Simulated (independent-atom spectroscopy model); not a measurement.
Simulated survey. Each area is atoms × Dirac-Hartree-Slater cross section × dipole angular factor (unpolarised light) × TPP-2M mean free path, with flat transmission and tabulated elemental binding energies, so there are no chemical shifts. The TPP-2M gap parameter is set to 0, which shortens the paths if the solid is an insulator. The tabulated P 2p energy lies about 5 eV above that of elemental phosphorus, near the values of phosphates. Listed are full shells bound by more than 14 eV, with kinetic energy above 150 eV and area above 1 % of the strongest (a doublet is listed only if both partners pass the cuts on binding and kinetic energy, and then whole if its stronger partner passes 1 %); Auger lines and the 2s levels of N, O and F are left out, and shallow levels are bands in real solids. Conditions: photon energy 1486.7 eV, 45° between source and analyser; density 7.351 g/cm³.

Question: Which composition gives this spectrum?

| binding energy (eV) | relative intensity |
| --- | --- |
| 66.2 | 18.4 |
| 68.0 | 9.6 |
| 110.8 | 10.2 |
| 135.3 | 5.1 |
| 136.2 | 2.6 |
| 189.3 | 6.5 |
| 852.7 | 100.0 |
| 870.0 | 50.9 |
| 1008.6 | 27.9 |

In this model the signal per atom, relative to the largest, is 1.00 for the peak at 852.7, 0.131 for the peak at 189.3.

A. NiP
B. Ni₂P
C. NiP₄
D. Ni₃P

Answer: B. Assignments: 66.2 Ni 3p3/2, 68.0 Ni 3p1/2, 110.8 Ni 3s, 135.3 P 2p3/2, 136.2 P 2p1/2, 189.3 P 2s, 852.7 Ni 2p3/2, 870.0 Ni 2p1/2, 1008.6 Ni 2s. Intensity over signal per atom gives Ni 100.0/1.00 ≈ 100, P 6.5/0.131 ≈ 50, in the ratio 2 : 1.
